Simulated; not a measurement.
# AlGaAs₂: ideal shear of a crystal plane

Method: DFT PBEsol, scalar-relativistic, plane waves, PAW. Cutoff 420 eV, Γ-centred 7×4×3 k-points, Gaussian smearing of 0.05 eV. No spin polarisation. Energies are free energies at this smearing, counted from the undisturbed cell; pressure is positive in compression.

Reference structure (relaxed at this level; it needn't be the usual structure):

```
CELL_PARAMETERS angstrom
2.00427 -3.47150 0.00000
2.00427 -1.15717 -6.54431
10.02135 3.47150 0.00000
ATOMIC_POSITIONS crystal
Al 0.33303 0.00068 0.22906
Al 0.66636 0.00068 0.56239
Al 0.99970 0.00068 0.89572
Ga 0.66685 0.49960 0.06251
Ga 0.00018 0.49960 0.39584
Ga 0.33351 0.49960 0.72918
As 0.16667 0.62500 0.93747
As 0.50000 0.62500 0.27080
As 0.83333 0.62500 0.60413
As 0.83346 0.12472 0.10416
As 0.16679 0.12472 0.43750
As 0.50013 0.12472 0.77083
```

The cut lies on the cell's a–b face, a (0 1 -1) plane (indices in the standard cell, whose axes needn't be the Cartesian ones shown) of area 26.64 Å², between layers 1.28 Å apart. Vector c is tilted by f times 0·a + 1·b (length 6.941 Å) with the atoms' Cartesian places fixed: one unrelaxed fault a cell. The traction is dγ/du, the slope of γ against the slip u in Å.

| f | γ (mJ/m²) | traction (GPa) |
| --- | --- | --- |
| 0.0000 | 0 | 0.0 |
| 0.0833 | 466 | 14.8 |
| 0.1667 | 1480 | 18.2 |
| 0.2500 | 2306 | 7.2 |
| 0.3333 | 2449 | 2.6 |
| 0.4167 | 2954 | 12.5 |
| 0.5000 | 3383 | -1.1 |
| 0.5833 | 2861 | -13.1 |
| 0.6667 | 2339 | -3.3 |
| 0.7500 | 2163 | -6.7 |
| 0.8333 | 1470 | -16.2 |
| 0.9167 | 468 | -15.0 |

Problem. Read off the first barrier and the stress needed to climb it, and compare with Frenkel's sinusoid.

Solution. The traction changes sign between f = 0.417 and 0.500, so by linear interpolation the first maximum lies at f = 0.493, a slip of 3.42 Å, with γ ≈ 3383 mJ/m², which stands in for the unstable fault energy γ_us, and the steepest sampled slope before it is 18.2 GPa. A sinusoid γ = γ_us sin²(πu/λ) with its maximum there has λ = 6.85 Å and a largest slope πγ_us/λ = 15.5 GPa (1 mJ/m² per Å = 0.01 GPa). The stand-in is too high: the stress and forces give a traction of 48.8 GPa across the line at this point, so it is no saddle, and slip that bends off the line crosses lower.

Problem. Is there a metastable fault on this line?

Solution. Apart from points where γ returns to about zero, no local minimum shows among the samples, so at this sampling the line offers no fault for a dislocation to split on; a fault can still lie off the line.

The cut is rigid; relaxing the faces lowers these energies and usually the stresses.

The gap closes along the scan, which can put kinks into the curve.

Cost: 12 runs of about 8.3 core-minutes in all, on Intel Xeon 6975P-C (Granite Rapids) (shared hosts).